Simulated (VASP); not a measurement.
# G0W0 for 6 compounds in the wurtzite structure

PBE, GW, VASP 6.6.1. GW scheme: G0W0; Iterations: 1. Cutoff, mesh and other numerical settings are chosen for each system.

| System | k mesh | Response cutoff (eV) | Quasiparticle gap on the mesh (eV) | Gap of the starting point on the mesh (eV) | Quasiparticle gap at the zone centre (eV) | Starting gap at the zone centre (eV) |
|---|---|---|---|---|---|---|
| BN | 3 × 3 × 2 | 200 | 6.68 | 5.15 | 10.39 | 8.28 |
| AlN | 3 × 3 × 2 | 160 | 5.75 | 4.20 | 5.75 | 4.20 |
| GaN | 3 × 3 × 2 | 160 | 2.98 | 1.94 | 2.98 | 1.94 |
| MgO | 3 × 3 × 2 | 160 | 5.62 | 3.46 | 5.62 | 3.46 |
| SiC | 3 × 3 × 2 | 160 | 2.91 | 2.26 | 5.56 | 4.57 |
| CdSe | 4 × 4 × 2 | 160 | 1.32 | 0.68 | 1.32 | 0.68 |

Limits: The gaps are those between levels on the mesh, so band edges that lie off it aren't seen; not each of these compounds or elements is stable in this structure; noted for CdSe: the sum over empty states is short: their number is 0.3 times that of the plane waves under the response cutoff; with meshes this small the screening of crystals with small gaps comes out far too strong, so their corrections aren't converged.

## Input for BN

INCAR.step1:
```
ALGO = Normal
EDIFF = 1E-8
ENCUT = 500
GGA = PE
ISMEAR = 0
KPAR = 2
LASPH = True
LCHARG = False
LREAL = False
LWAVE = True
NELM = 150
PREC = Accurate
SIGMA = 0.05
```

INCAR.step2, as INCAR.step1 but for:
```
- ALGO = Normal
- NELM = 150
+ ALGO = Exact
+ ISTART = 1
+ LOPTICS = True
+ NBANDS = 160
+ NELM = 1
```

INCAR.step3:
```
ALGO = EVGW0
ENCUT = 500
ENCUTGW = 200
GGA = PE
ISMEAR = 0
ISTART = 1
KPAR = 2
LASPH = True
LCHARG = False
LREAL = False
LWAVE = False
NBANDS = 160
NBANDSGW = 12
NELMGW = 1
NOMEGA = 48
PREC = Accurate
PRECFOCK = Fast
SIGMA = 0.05
```

KPOINTS:
```
k-points
0
Gamma
  3 3 2
```

POSCAR:
```
BN
1.0
    2.5539396017      0.0000000000      0.0000000000
   -1.2769698009      2.2117765748      0.0000000000
    0.0000000000      0.0000000000      4.2268550000
N B
2 2
Direct
    0.3333333333      0.6666666667      0.1252760000
    0.6666666667      0.3333333333      0.6252760000
    0.3333333333      0.6666666667      0.4997240000
    0.6666666667      0.3333333333      0.9997240000
```

Commands (each step's output is kept before the next begins):
```
cat potpaw_PBE.64/N_GW/POTCAR potpaw_PBE.64/B_GW/POTCAR > POTCAR
cp INCAR.step1 INCAR
mpirun -np 4 vasp_std > vasp.out
cp INCAR.step2 INCAR
mpirun -np 4 vasp_std > vasp.out
cp INCAR.step3 INCAR
mpirun -np 4 vasp_std > vasp.out
```

Run times: 6 timed runs behind this (inputs of 4 atoms) needed 7.2 s to 1.8 min of wall time each (median 26 s), on 4 MPI ranks of various AMD EPYC and Intel Xeon processors. The hosts were shared with other jobs.
